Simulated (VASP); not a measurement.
The system is CSO.

```
CELL_PARAMETERS angstrom
2.60072 -3.62786 0.00000
2.60072 3.62786 0.00000
-0.93099 0.00000 4.14162
ATOMIC_POSITIONS crystal
S 0.31168 0.31168 0.99850
O 0.78374 0.78374 0.43643
C 0.58039 0.58039 0.24835
```

The cell comes from a database or a generator and needn't be the stable form of this composition.

| Property | Result |
| --- | --- |
| Program | VASP 6.6.1 |
| Task | single point |
| Functional | PBEsol |
| Potentials or basis | VASP PAW PBE potentials, release 64 (S, O, C) |
| Cutoff | 520 eV |
| k mesh | 7 × 7 × 7 |
| Occupations | fermi-dirac, width 0.05 eV |
| Spin | no spin polarisation |

On this cell: pressure -0.4 GPa; largest force 0.256 eV/Å; band gap on the k mesh 4.91 eV, indirect (least direct gap 4.99 eV).

The same run follows on a disturbed copy (atoms moved at random, drawn with an rms of 0.05 Å):

```xyz
3
Lattice="2.6007 -3.6279 0.0000 2.6007 3.6279 0.0000 -0.9310 0.0000 4.1416" Properties=species:S:1:pos:R:3 pbc="T T T"
S     0.6981   -0.0102    4.0996
O     3.6845   -0.0325    1.7736
C     2.8024   -0.0136    1.0945
```

Task: What changes?

Result: The energy moves by +106.5 meV/atom; pressure 2.2 GPa; largest force 9.201 eV/Å; band gap on the k mesh 4.55 eV, indirect (least direct gap 4.62 eV).

Forces in eV/Å, atoms in the order of the input:
```
S    1.648  0.026  1.928
O    5.066 -0.065  4.363
C   -6.714  0.039 -6.291
```

Stress tensor (GPa, compression positive):
```
 5.30 -0.18  3.25
-0.18 -0.27 -0.15
 3.25 -0.15  1.45
```

Caveats: the standard files for N, O and F lose accuracy on very short bonds; the PAW data sets were made with another functional, which shifts forces and pressure a little; an odd mesh through Γ misses points on the zone boundary, where band edges often lie.

Time and hardware: of two timed runs behind this (PBEsol single point; inputs of 3 atoms), the shorter took 59 s of wall time and the longer 83 s, on one MPI rank of AMD EPYC 9R45 (Zen 5). Launch command: `mpirun -np 1 vasp_std > vasp.out`. The hosts were shared with other jobs, which can slow a run.
